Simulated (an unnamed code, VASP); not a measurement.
## Two plane-wave programs on AgI

INCAR

```
SYSTEM = AgI
PREC = Accurate ; ENCUT = 520
EDIFF = 1E-7 ; ISMEAR = -1
SIGMA = 0.05 ; LREAL = .FALSE.
LASPH = .TRUE. ; NELM = 80
ALGO = Normal ; ISIF = 2
LWAVE = .FALSE. ; LCHARG = .FALSE.
GGA = PE ; NBANDS = 16
```

KPOINTS

```
Automatic mesh
0
G
  8 8 8
  0 0 0
```

Contents of POSCAR:

```
AgI
1.0
    0.0000000000      3.1049277476      3.1049277476
    3.1049277476      0.0000000000      3.1049277476
    3.1049277476      3.1049277476      0.0000000000
I Ag
1 1
Direct
    0.5000000000      0.5000000000      0.5000000000
    0.0000000000      0.0000000000      0.0000000000
```

input.yaml

```yaml
crystal:
  lattice:
    - [0.0, 3.1049277476, 3.1049277476]
    - [3.1049277476, 0.0, 3.1049277476]
    - [3.1049277476, 3.1049277476, 0.0]
  atoms:
    - { symbol: I, position: [0.5, 0.5, 0.5] }
    - { symbol: Ag, position: [0.0, 0.0, 0.0] }
hamiltonian:
  xc: pbe
  pseudopotentials: { kind: paw }
kpoints:
  mp_grid: { grid: [8, 8, 8] }
scf:
  occupations: { method: fermi_dirac, width: 0.05 }
output:
  forces: true
  stress: true
  eigenvalues: true
```

Change from the starting cell: volume scaled by 1.02.

Alike in both runs: task single point; functional PBE; k mesh 8 × 8 × 8; occupations fermi-dirac, width 0.05 eV; no spin polarisation.

|  | VASP | unnamed code |
| --- | --- | --- |
| version | VASP 6.6.1 | unnamed code |
| potentials or method | VASP PAW PBE potentials, release 64 (I, Ag) | unnamed-code PAW |
| plane-wave cutoff (eV) | 520 | 420 |
| valence electrons in the cell | 18 | 36 |

The unnamed code gave:

| Property | Result |
| --- | --- |
| gap on the k mesh at the Fermi level (eV) | 0.79 |
| least direct gap on the mesh (eV) | 2.19 |
| pressure (GPa) | -0.8 |

**Question.** What did VASP give for the same quantities?

**Answer.** gap on the k mesh at the Fermi level (eV): 0.79; least direct gap on the mesh (eV): 2.19; pressure (GPa): -0.9.

The functional is the same, so the differences come from potentials, cutoffs and numerics. The two sets of potentials don't hold the same shells in valence.

Caveats: spin-orbit coupling is left out, which moves the levels of the heavy elements. A k mesh can miss the band edges.

Run times:

|  | VASP | unnamed code |
| --- | --- | --- |
| wall time | not given | 1.8 s |
| run on | 1 core | 1 thread |
| processor | Intel Xeon Platinum 8375C (Ice Lake) | Intel Xeon at 2.3 GHz |
| launch command | `mpirun -np 1 vasp_std > vasp.out` | `dft run input.yaml --threads 1 --pin off --max-ram 3584MiB --backend cpu --events-out ev --progress --plain --runs-dir out` |

Each run was timed once on a shared host, so it is rough. A time includes anything else that the run computed. The unnamed code was a development build.
